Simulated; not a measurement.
AlIr, DFT, PBE, all-electron LAPW, scalar-relativistic, run on 1 thread of INTEL(R) XEON(R) PLATINUM 8581C CPU @ 2.30GHz (Emerald Rapids) on a shared host.

Structure from Materials Project entry mp-1885 (possibly hypothetical), not relaxed further. The listed cell was then made from it by scaling, straining or moving an atom.

Command: `dft run input.yaml --threads 1 --pin off --max-ram 2048MiB --backend cpu --events-out ev --progress --plain --runs-dir out`

```yaml
crystal:
  lattice:
    - [2.9744565609, 0.0, 0.0]
    - [0.0, 2.9744565609, 0.0]
    - [0.0, 0.0, 2.9744565609]
  atoms:
    - { symbol: Al, position: [0.0, 0.0, 0.0] }
    - { symbol: Ir, position: [0.5, 0.5, 0.5] }
kpoints:
  mp_grid: { grid: [14, 14, 14] }
scf:
  occupations: { method: fermi_dirac, width: 0.05 }
hamiltonian:
  xc: pbe
  pseudopotentials: { kind: all_electron, lapw: { basis_error: 0.0005 } }
output:
  forces: true
  stress: true
  eigenvalues: true
```

(1) How large is the problem that the program sets up?

(2) Estimate the wall time.

Answers

(1) 120 irreducible k-points, 257 plane waves at Γ, 32 bands.

(2) 18 s of wall time for 10 SCF iterations. Times on shared machines scatter by tens of per cent.
